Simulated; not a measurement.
# TePd (P6_3/mmc): electronic heat capacity and spin susceptibility from the density of states

Level of theory: DFT PBE, scalar-relativistic, plane waves, PAW.

Settings: cutoff 420 eV, Γ-centred mesh 12×12×8 on the computed 4-atom cell, Gaussian smearing of 0.10 eV; no spin polarisation.

Relaxed cell: P6_3/mmc, a = 4.215 Å, b = 4.215 Å, c = 5.739 Å, α = 90.00°, β = 90.00°, γ = 120.00°, 4 atoms in the primitive cell. Whether it is the stable form of this composition wasn't checked.

The density of states at the Fermi level is 1.937 states/eV in the cell of 4 atoms (2 formula units; both spins, tetrahedra on a 18×18×12 mesh).

What Sommerfeld coefficient and Pauli susceptibility does this give?

Per formula unit N(E_F) = 0.968 states/eV. γ = (π²/3) k_B² N(E_F) N_A = 2.357 mJ/(mol K²) per state/eV, so γ = 2.3 mJ/(mol K²), a mole of formula units. χ_P = μ_B² N(E_F) N_A = 3.23×10⁻⁵ emu/mol per state/eV gives 3.1×10⁻⁵ emu/mol. This is the bare band result: a measured γ of the same phase is as a rule larger by a factor 1 + λ from phonons and spin fluctuations, the spin part of χ is larger by the Stoner factor, and a measured χ also holds orbital and core terms. N(E_F) at one energy is sensitive to the mesh where the density of states has sharp peaks.

Spin-orbit coupling is left out, which matters for the bands of heavy elements.

Run time: a run of the PBE single point behind this (4 atoms in its input) took 91 s of wall time on one thread of Arm Neoverse V1. Launch command: `dft run input.yaml --threads 1 --pin off --max-ram 2560MiB --backend cpu --events-out ev --progress --plain --runs-dir out`. The host was shared, so the time is rough. The program was a development build.
